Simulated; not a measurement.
Level of theory: DFT PBE, scalar-relativistic, plane waves, PAW. All cells share a 420 eV cutoff and Γ-centred k meshes spaced at most about 0.3 Å⁻¹ (about 0.25 or finer for metals, 2π included). No spin polarisation.

These are static total energies at zero pressure.

Two relaxed structures of LiBe:

A.

```
CELL_PARAMETERS angstrom
1.20010 0.69288 4.33539
-1.20010 0.69288 4.33539
0.00000 -1.38576 4.33539
ATOMIC_POSITIONS crystal
Li 0.00000 0.00000 0.00000
Be 0.50000 0.50000 0.50000
```

B.

```
CELL_PARAMETERS angstrom
3.92292 -1.93610 0.00000
3.92292 1.93610 0.00000
-2.63766 0.00000 5.97765
ATOMIC_POSITIONS crystal
Li 0.00000 0.00000 0.00000
Li 0.73692 0.73692 0.64530
Li 0.00000 0.00000 0.50000
Li 0.26308 0.26308 0.35470
Be 0.75976 0.75976 0.10135
Be 0.49611 0.49611 0.18360
Be 0.50389 0.50389 0.81640
Be 0.24024 0.24024 0.89865
```

Question: Which is lower in energy, and by how much?

Answer: B is lower, by 77 meV/atom. A has the CuPt (L1_1) type, space group R-3m (No. 166), 10.8 Å³/atom and no gap on its mesh; B has space group C2/m (No. 12), 11.4 Å³/atom and no gap. Counting all near atoms (those within 1.25 times the shortest distance at each site; a plus sign parts nearer from farther groups; a slash parts the counts of unlike sites), A has Li 12, Be 12 and B has Li 12/8+4/13, Be 8/10. The lower one is the more open, so pressure narrows the difference. Even the lower one lies +0.19 eV/atom against the reference forms of the elements (uncorrected), so neither is stable at this level. Both come from invented guesses. The lowest form computed isn't among them: it has space group Pmmn (No. 59), 12.1 Å³/atom, is reached from a Materials Project cell (its symmetry changed) and lies 48 meV/atom below the best shown.

Cells relaxed within their symmetry can be saddle points. Some types were kept out of the candidates beforehand, so the set may lack a known form.
